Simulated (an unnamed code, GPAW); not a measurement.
# Sr3BiN with GLLB-SC from a Python script

These are simulated results from GPAW 26.7.0, not measurements. The cell began as a database structure and was relaxed with r2SCAN in plane waves (unnamed code). It may be hypothetical. All runs are without spin polarisation.

Space group Pm-3m (No. 221), cubic; conventional cell a = 5.224 Å, 28.52 Å³ an atom. Sr is surrounded by 2 N at 2.61 Å and 4 Bi at 3.69 Å; Bi is surrounded by 12 Sr at 3.69 Å; N is surrounded by 6 Sr at 2.61 Å.

GLLB-SC is a model potential. Its fundamental gap is the Kohn-Sham gap plus a derivative discontinuity, which the script evaluates at the band edges among the listed k points. Its total energy isn't variational and serves nothing here.

The script, run.py:

```python
import json
from ase import Atoms
from gpaw import GPAW, PW, FermiDirac

atoms = Atoms(['Sr', 'Sr', 'Sr', 'Bi', 'N'],
              cell=[[5.22433831, 0.0, 0.0], [0.0, 5.22433831, 0.0], [0.0, 0.0, 5.22433831]],
              scaled_positions=[[0.5, 0.5, 0.0], [0.0, 0.5, 0.5], [0.5, 0.0, 0.5], [0.0, 0.0, 0.0], [0.5, 0.5, 0.5]],
              pbc=True)
calc = GPAW(mode=PW(400), xc='GLLBSC', kpts={'size': (4, 4, 4), 'gamma': True},
            occupations=FermiDirac(0.02), maxiter=100, legacy_gpaw=True, txt='gpaw.txt')
atoms.calc = calc
res = {'energy': atoms.get_potential_energy(force_consistent=True)}
res['electrons'] = calc.get_number_of_electrons()
res['k'] = calc.get_ibz_k_points().tolist()
res['levels'] = [calc.get_eigenvalues(kpt=i).tolist() for i in range(len(res['k']))]
points = [[0.0, 0.0, 0.0], [0.0, 0.5, 0.0], [0.5, 0.5, 0.0], [0.5, 0.5, 0.5]]
bands = calc.fixed_density(kpts=points, symmetry='off', nbands=round(res['electrons']) // 2 + 6, convergence={'bands': -2}, txt='bands.txt')
res['points'] = [bands.get_eigenvalues(kpt=i).tolist() for i in range(len(points))]
homo, lumo = bands.get_homo_lumo()
potential = calc.hamiltonian.xc.response.calculate_discontinuity_potential(homo, lumo)
res['discontinuity'] = bands.hamiltonian.xc.response.calculate_discontinuity(potential)
json.dump(res, open('results.json', 'w'))
print('free energy (eV):', round(res['energy'], 5))
```

Command: `python run.py`.

The log gpaw.txt, trimmed of paths, versions and times, then the last line on the terminal. An iter line gives the energy in eV and the logarithms of the changes of orbitals (plane waves alone) and density (c: converged):

```
___ ___ ___ _ _ _
 |   |   |_  | | | |

 | | | | | . | | | |

 |__ |  _|___|_____|  26.7.0
 |___|_|

Input parameters:
  kpts: {gamma: True,
         size: (4, 4, 4)}
  maxiter: 100
  mode: {ecut: 400.0,
         name: pw}
  occupations: {fixmagmom: False,
                name: fermi-dirac,
                width: 0.02}
  xc: GLLBSC

System changes: positions, numbers, cell, pbc, initial_charges, initial_magmoms

Initialize ...

species:
  Sr:
    name:    Strontium
    Z:       38.0
    valence: 10
    core:    28
    charge:  0.0  # [|e|]
    compensation charges:
      type: gauss
      rc: 0.40  # [Å]
      lmax: 2
    cutoffs:
      filter: 2.39  # [Å]
      core: 1.82  # [Å]
    projectors
    | kind |    occ | energy [eV] | rcut [Å] |

    |------|--------|-------------|----------|

    |   4s |  2.000 |     -40.757 |    1.291 |

    |   5s |  2.000 |      -5.012 |    1.291 |

    |   4p |  6.000 |     -22.709 |    1.291 |

    |    p |        |       4.502 |    1.291 |

    |    d |        |       0.000 |    1.254 |

    Using partial waves for Sr as LCAO basis

  Bi:
    name:    Bismuth
    Z:       83.0
    valence: 15
    core:    68
    charge:  0.0  # [|e|]
    compensation charges:
      type: gauss
      rc: 0.38  # [Å]
      lmax: 2
    cutoffs:
      filter: 2.23  # [Å]
      core: 2.33  # [Å]
    projectors
    | kind |    occ | energy [eV] | rcut [Å] |

    |------|--------|-------------|----------|

    |   6s |  2.000 |     -15.926 |    1.286 |

    |   6p |  3.000 |      -6.531 |    1.275 |

    |   5d | 10.000 |     -28.645 |    1.349 |

    |    s |        |      11.285 |    1.286 |

    |    p |        |      20.681 |    1.275 |

    |    d |        |      -1.433 |    1.349 |

    Using partial waves for Bi as LCAO basis

  N:
    name:    Nitrogen
    Z:       7.0
    valence: 5
    core:    2
    charge:  0.0  # [|e|]
    compensation charges:
      type: gauss
      rc: 0.18  # [Å]
      lmax: 2
    cutoffs:
      filter: 1.11  # [Å]
      core: 0.96  # [Å]
    projectors
    | kind |    occ | energy [eV] | rcut [Å] |

    |------|--------|-------------|----------|

    |   2s |  2.000 |     -22.351 |    0.603 |

    |   2p |  3.000 |     -10.227 |    0.529 |

    |    s |        |       4.860 |    0.603 |

    |    p |        |      16.985 |    0.529 |

    |    d |        |       0.000 |    0.577 |

    Using partial waves for N as LCAO basis

Reference energy: -845505.660445  # eV

Spin-paired calculation

Convergence criteria:
 Maximum [total energy] change in last 3 cyles: 0.0005 eV / valence electron
 Maximum integral of absolute [dens]ity change: 0.0001 electrons / valence electron
 Maximum integral of absolute [eigenst]ate change: 4e-08 eV^2 / valence electron
 Maximum number of scf [iter]ations: 100
 (Square brackets indicate name in SCF output, whereas a 'c' in
 the SCF output indicates the quantity has converged.)

Symmetries present (total): 48

  ( 1  0  0)  ( 1  0  0)  ( 1  0  0)  ( 1  0  0)  ( 1  0  0)  ( 1  0  0)
  ( 0  1  0)  ( 0  1  0)  ( 0  0  1)  ( 0  0  1)  ( 0  0 -1)  ( 0  0 -1)
  ( 0  0  1)  ( 0  0 -1)  ( 0  1  0)  ( 0 -1  0)  ( 0  1  0)  ( 0 -1  0)

  ( 1  0  0)  ( 1  0  0)  ( 0  1  0)  ( 0  1  0)  ( 0  1  0)  ( 0  1  0)
[... 25 lines left out ...]
  ( 0  1  0)  ( 0 -1  0)  ( 0  1  0)  ( 0 -1  0)  ( 0  0  1)  ( 0  0 -1)

64 k-points: 4 x 4 x 4 Monkhorst-Pack grid + [1/8,1/8,1/8]
10 k-points in the irreducible part of the Brillouin zone
       k-points in crystal coordinates                weights
   0:     0.00000000    0.00000000    0.00000000          1/64
   1:     0.25000000    0.00000000    0.00000000          6/64
   2:     0.25000000    0.25000000    0.00000000         12/64
   3:     0.25000000    0.25000000    0.25000000          8/64
   4:     0.50000000    0.00000000    0.00000000          3/64
   5:     0.50000000    0.25000000    0.00000000         12/64
   6:     0.50000000    0.25000000    0.25000000         12/64
   7:     0.50000000    0.50000000    0.00000000          3/64
   8:     0.50000000    0.50000000    0.25000000          6/64
   9:     0.50000000    0.50000000    0.50000000          1/64

Wave functions: Plane wave expansion
  Cutoff energy: 400.000 eV
  Number of coefficients (min, max): 2512, 2624
  Pulay-stress correction: 0.000000 eV/Ang^3 (de/decut=0.000000)
  Using FFTW library
  ScaLapack parameters: grid=1x1, blocksize=None
  Wavefunction extrapolation:
    Improved wavefunction reuse through dual PAW basis

Occupation numbers: Fermi-Dirac:
  width: 0.0200  # eV

Eigensolver
   Davidson(niter=2)

Densities:
  Coarse grid: 25*25*25 grid
  Fine grid: 50*50*50 grid
  Total Charge: 0.000000

Density mixing:
  Method: separate
  Backend: msr1
  Linear mixing parameter: 0.05
  old densities: 10
  Width of damping distribution: 1.1
  Damping of long wavelength oscillations: 20

Hamiltonian:
  XC and Coulomb potentials evaluated on a 50*50*50 grid
  Using the GLLBSC Exchange-Correlation functional
  External potential:
    NoExternalPotential

XC parameters: GLLBSC functional being used consists of
  -----------------------------------------------------------------------
  | Weight | Module     | Description                                   |

  -----------------------------------------------------------------------
  |  1.000 | SCREENING  | GGA_X_PBE_SOL with 2 nearest neighbor stencil |

  |  1.000 | RESPONSE   | eps=0.0500 eV                                 |

  |  1.000 | XC         | GGA_C_PBE_SOL with 2 nearest neighbor stencil |

  -----------------------------------------------------------------------

Total number of cores used: 1

Number of atoms: 5
Number of atomic orbitals: 28
Number of bands in calculation: 28
Number of valence electrons: 50
Bands to converge: occupied

... initialized

Initializing position-dependent things.

Density initialized from atomic densities
Creating initial wave functions:
  28 bands from LCAO basis set

    .------------.
   /|            |

  / |            |

 *  |            |

 |  |            |

 | Sr    N       |

 |  .--Sr--------.
 | /     Sr     /
 |/            /
 Bi-----------*
Positions:
   0 Sr     2.612169    2.612169    0.000000    ( 0.0000,  0.0000,  0.0000)
   1 Sr     0.000000    2.612169    2.612169    ( 0.0000,  0.0000,  0.0000)
   2 Sr     2.612169    0.000000    2.612169    ( 0.0000,  0.0000,  0.0000)
   3 Bi     0.000000    0.000000    0.000000    ( 0.0000,  0.0000,  0.0000)
   4 N      2.612169    2.612169    2.612169    ( 0.0000,  0.0000,  0.0000)

Unit cell:
           periodic     x           y           z      points  spacing
  1. axis:    yes    5.224338    0.000000    0.000000    25     0.2090
  2. axis:    yes    0.000000    5.224338    0.000000    25     0.2090
  3. axis:    yes    0.000000    0.000000    5.224338    25     0.2090

  Lengths:   5.224338   5.224338   5.224338
  Angles:   90.000000  90.000000  90.000000

Effective grid spacing dv^(1/3) = 0.2090

iter:   1   -32.036856
iter:   2   -28.781729   -0.79  -1.09
iter:   3   -23.420282   -0.39  -1.08
iter:   4   -23.586053   -1.46  -1.41
iter:   5   -22.879178   -1.32  -1.48
iter:   6   -22.377487   -2.10  -1.56
iter:   7   -22.072210   -1.67  -2.02
iter:   8   -22.301886   -1.95  -2.03
iter:   9   -22.249400   -3.01  -2.67
iter:  10   -22.231060   -3.44  -2.64
iter:  11   -22.167899   -2.91  -2.67
iter:  12   -22.202460   -3.64  -2.80
iter:  13   -22.197308   -4.50  -3.47
iter:  14   -22.194415c  -5.01  -3.30
iter:  15   -22.193035c  -4.96  -3.77
iter:  16   -22.194652c  -5.77  -3.69
iter:  17   -22.194796c  -6.63  -3.97
iter:  18   -22.195523c  -6.14  -3.91
iter:  19   -22.195756c  -7.31  -4.41c
iter:  20   -22.195782c  -7.37  -4.41c
iter:  21   -22.195894c  -7.96c -4.85c

Converged after 21 iterations.

Energy contributions relative to reference atoms: (reference = -845505.660445)

Kinetic:        +53.260992
Potential:      -36.527555
External:        +0.000000
XC:             -36.363755
Entropy (-ST):   -0.000000
Local:           -2.565577
SIC:             +0.000000
--------------------------
Free energy:    -22.195894
Extrapolated:   -22.195894

GLLBSC response reference energy: 5.47806 eV (from HOMO)

Showing only first 2 kpts
 Kpt  Band  Eigenvalues  Occupancy
  0    23      5.47777    2.00000
  0    24      5.47777    2.00000
  0    25      6.50658    0.00000
  0    26      6.50658    0.00000

  1    23      5.09863    2.00000
  1    24      5.09866    2.00000
  1    25      6.95501    0.00000
  1    26      7.07108    0.00000

Fermi level: 6.03541

Gap: 1.029 eV
Transition (v -> c):
  (s=0, k=0, n=24, [0.00, 0.00, 0.00]) -> (s=0, k=0, n=25, [0.00, 0.00, 0.00])
No difference between direct/indirect transitions

free energy (eV): -22.19589
```

The gap in the log is over the mesh alone; results.json adds the listed points. GLLB-SC gives a gap of 1.55 eV (1.029 eV Kohn-Sham over the listed points plus 0.523 eV discontinuity). On the same cell, plane-wave PBE (unnamed code, 6×6×6 k points and the special points) gives a gap of 0.27 eV and r2SCAN a gap of 0.60 eV; on shared hosts these took about 6.1 and 16 core-seconds on the 5-atom cell. Spin-orbit coupling, left out in all these runs, can cut or reorder the gap by tenths of an eV, up to about 1 eV with Pb or Bi.

Spin-orbit coupling is left out; in compounds of Pb, Bi, Tl or Hg it can lower a gap by up to about 1 eV, split its edges or invert the bands.
